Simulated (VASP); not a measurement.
Runs of VASP 6.6.1 on LaTe. The structure is cubic, space group Fm-3m (No. 225). The conventional cell has a = 6.436 Å, b = 6.436 Å, c = 6.436 Å, α = 90.00°, β = 90.00°, γ = 90.00°. Around La (site symmetry m-3m) lie 6 Te at 3.22 Å. Around Te (site symmetry m-3m) lie 6 La at 3.22 Å. 

```csv
task,level,spin,cell,k mesh,cutoff (eV),smearing,gap on the mesh (eV),pressure (GPa),relaxed volume (Å³/atom)
single point,PBE,off,as given,7 × 7 × 7,520,gaussian 0.016 eV,none,1.3,-
band structure,PW91,off,as given,7 × 7 × 7,520,fermi-dirac 0.05 eV,-,1.4,-
relaxation of cell and atoms,RPBE,off,relaxed,7 × 7 × 7,600,fermi-dirac 0.05 eV,none,0.0,35.02
single point,PBE,off,as given,7 × 7 × 7,520,gaussian 0.011 eV,none,1.3,-
relaxation of cell and atoms,BLYP,off,relaxed,7 × 7 × 7,600,fermi-dirac 0.05 eV,none,0.0,(a)
relaxation of cell and atoms,revPBE,off,relaxed,7 × 7 × 7,600,fermi-dirac 0.05 eV,none,0.0,(b)
band structure,revPBE,off,as given,7 × 7 × 7,520,fermi-dirac 0.05 eV,-,2.4,-
```

Alike in all rows: potentials or basis VASP PAW PBE potentials, release 64 (La, Te).

**Question.** Estimate the missing entries.

**Answer.** (a) 36.46; (b) 34.75.

Caveats: the PAW data sets were made with another functional, which shifts forces and pressure a little (some runs); spin-orbit coupling is left out, which moves the levels of the heavy elements (some runs).

A k mesh can miss the band edges, and the runs leave out spin-orbit coupling on La, Te.

A gap of «none» marks a metal or a gap under the smearing width.

Wall-clock times with 2 atoms in the input: revPBE cell relaxation, 44 s; RPBE cell relaxation, 46 s; PW91 band structure, 66 s; PBE single point (2 runs), 21 s to 2.1 min each; BLYP cell relaxation, 3 min; revPBE band structure, 3.7 min. They ran on one MPI rank of Intel Xeon 6975P-C (Granite Rapids) or Intel Xeon Platinum 8488C (Sapphire Rapids). Launch command: `mpirun -np 1 vasp_std > vasp.out`. Each time covers all that its run computed. The hosts were shared with other jobs.
